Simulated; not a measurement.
## Debugging a calculation of AlNi$_{3}$

Intended: AlNi$_{3}$, PBE, plane waves and PAW. The input:

```yaml
crystal:
  lattice:
    - [5.0091156652, 0.0, 0.0]
    - [-2.5045578326, 4.3380214166, 0.0]
    - [0.0, 0.0, 4.04025638]
  atoms:
    - { symbol: Al, position: [0.6666666667, 0.3333333333, 0.25] }
    - { symbol: Al, position: [0.3333333333, 0.6666666667, 0.75] }
    - { symbol: Ni, position: [0.32852, 0.16426, 0.75], spin: -0.22 }
    - { symbol: Ni, position: [0.83574, 0.16426, 0.75], spin: -0.22 }
    - { symbol: Ni, position: [0.83574, 0.67148, 0.75], spin: -0.22 }
    - { symbol: Ni, position: [0.67148, 0.83574, 0.25], spin: -0.22 }
    - { symbol: Ni, position: [0.16426, 0.83574, 0.25], spin: -0.22 }
    - { symbol: Ni, position: [0.16426, 0.32852, 0.25], spin: -0.22 }
basis:
  ecutwfc: 420
kpoints:
  mp_grid: { grid: [12, 12, 10] }
hamiltonian:
  xc: pbe
scf:
  occupations: { method: fixed }
output:
  forces: true
  stress: true
  eigenvalues: true
  populations: true
magnetization:
  spin_polarized: true
```

Command:

```bash
dft run input.yaml --threads 2 --pin off --max-ram 5120MiB --backend cpu --events-out ev --progress --plain --runs-dir out
```

Output, shortened:

```text
Error: inconsistent input (scf.occupations.method, magnetization): a σ = 0 step fill (method: fixed, or a smearing width below the step floor) with no hard lock on the total moment puts the same N_el/2 bands in each spin channel, which gives a total moment of zero, but the starting moments sum to -1.3200 μB …
```

**Question.** Why did this happen?

**Answer.** The fault is fixed occupations on a metal. Without a lock, fixed occupations put as many bands into one spin channel as into the other, which a net moment or an odd electron count rules out, and in a metal no fixed count holds at every k-point. The cure is a smearing.

The change to the input (which also takes the starting moments of the reference run):

```diff
 crystal:
   atoms:
-    - { symbol: Ni, position: [0.32852, 0.16426, 0.75], spin: -0.22 }
-    - { symbol: Ni, position: [0.83574, 0.16426, 0.75], spin: -0.22 }
-    - { symbol: Ni, position: [0.83574, 0.67148, 0.75], spin: -0.22 }
-    - { symbol: Ni, position: [0.67148, 0.83574, 0.25], spin: -0.22 }
-    - { symbol: Ni, position: [0.16426, 0.83574, 0.25], spin: -0.22 }
-    - { symbol: Ni, position: [0.16426, 0.32852, 0.25], spin: -0.22 }
+    - { symbol: Ni, position: [0.32852, 0.16426, 0.75], spin: -0.21 }
+    - { symbol: Ni, position: [0.83574, 0.16426, 0.75], spin: -0.21 }
+    - { symbol: Ni, position: [0.83574, 0.67148, 0.75], spin: -0.21 }
+    - { symbol: Ni, position: [0.67148, 0.83574, 0.25], spin: -0.21 }
+    - { symbol: Ni, position: [0.16426, 0.83574, 0.25], spin: -0.21 }
+    - { symbol: Ni, position: [0.16426, 0.32852, 0.25], spin: -0.21 }
 scf:
-  occupations: { method: fixed }
+  occupations: { method: gaussian, width: 0.1 }
```

With the mended input the run converges and gives no gap, a largest force of 0.096 eV/Å.

The mended run took 2.7 min on 2 threads of Intel(R) Xeon(R) Processor @ 2.50GHz (Skylake/Cascade Lake), with other jobs on the host, peak memory 1.1 GiB.